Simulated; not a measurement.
Computed properties of CaO2H2 (P-3m1)

What experiment reports for this phase, and the runs try to reproduce:
- lattice constant a: 3.59186 ± 7e-05 Å (a; powder XRD, Rietveld refinement; powder; refined as one phase in multiphase pyrolysed phosphate tailings, not a pure sample; “Study on Pyrolysis Characteristics of Phosphate Tailings under H2O Atmosphere”, 2024, pmc:11084758)
- lattice constant c: 4.9213 ± 0.0002 Å (c; powder XRD, Rietveld refinement; powder; refined as one phase in multiphase pyrolysed phosphate tailings, not a pure sample; “Study on Pyrolysis Characteristics of Phosphate Tailings under H2O Atmosphere”, 2024, pmc:11084758)

The calculated numbers come from a PAW code. (Simulation; spin polarisation is off.)

Structure: a 5-atom cell of CaO2H2 started from a crystallographic database with hydrogen sites as listed, at its r2SCAN+rVV10 minimum. Space group P-3m1 (No. 164), trigonal; conventional cell a = 3.568 Å, c = 4.763 Å, 10.50 Å³ an atom. Ca has 6 O at 2.36 Å; H has 1 O at 0.96 Å; O has 1 H at 0.96 Å and 3 Ca at 2.36 Å.

Relaxed lattice by functional, symmetry kept:
```
  functional   k mesh  a (Å)  c (Å)  volume (Å³/atom)
  PBE-D3(BJ)  12×12×6  3.587  4.775             10.64
r2SCAN+rVV10  12×12×6  3.568  4.763             10.50
      PBE-D4  12×12×6  3.594  4.830             10.81
```

Gaps on the r2SCAN+rVV10 cell, each the least over its mesh and the special points:
```tsv
level	k mesh	gap (eV)	kind	edges	least direct gap (eV)	rough cost
LDA	12×12×6	4.10	direct	Γ	4.10	12 core-seconds
PBE	12×12×6	4.40	direct	Γ	4.40	15 core-seconds
r2SCAN	12×12×6	5.00	direct	Γ	5.00	25 core-seconds
r2SCANh	6×6×4	5.89	direct	Γ	5.89	4 core-minutes
HSE06	6×6×4	6.13	direct	Γ	6.13	3 core-minutes
DDH-PBE0	6×6×4	8.05	direct	Γ	8.05	4 core-minutes
PBE0	6×6×4	6.87	direct	Γ	6.87	3 core-minutes
```
PBE: smearing of 0.02 eV; the others have fixed occupations.
Wave cutoffs: 420 eV, 500 eV (r2SCAN, r2SCANh).
Costs come from shared machines and give only the order; PBE's includes the band path. The runs had 4 threads of Intel(R) Xeon(R) Processor @ 2.50GHz (Skylake/Cascade Lake), with other jobs on the host.

HSE06 gives a direct gap of 6.13 eV at Γ.

r2SCAN covers 35 % of the step from PBE to HSE06, while HSE06 needs about 8 times r2SCAN's cost (on a coarser mesh). All these functionals give a gap of the same kind, direct.

r2SCAN (ground state on 9×9×4): ε∞: 2.65 along x and y, 2.48 along z. Born charges, averaged over directions: Ca +2.28, H +0.37, O -1.51 e. PBE (ground state on 9×9×4): The electronic dielectric tensor ε∞ is 2.80 along x and y, 2.58 along z. Born charges, averaged over directions: Ca +2.30, H +0.37, O -1.52 e.

Set against measured values:
- Lattice constant a, measured 3.5919 Å: PBE-D3(BJ) 3.587 (-0.1 %), r2SCAN+rVV10 3.568 (-0.7 %), PBE-D4 3.594 (+0.1 %).
- Lattice constant c, measured 4.9213 Å: PBE-D3(BJ) 4.775 (-3.0 %), r2SCAN+rVV10 4.763 (-3.2 %), PBE-D4 4.830 (-1.9 %).
The calculated lattice is static; the measured one holds thermal expansion and zero-point motion. Reports marked as nanostructured, strained, doped, implanted or mixed samples, and transport gaps, were set aside.

The meshes of the hybrids are coarse, so their gaps aren't converged to the digits shown.
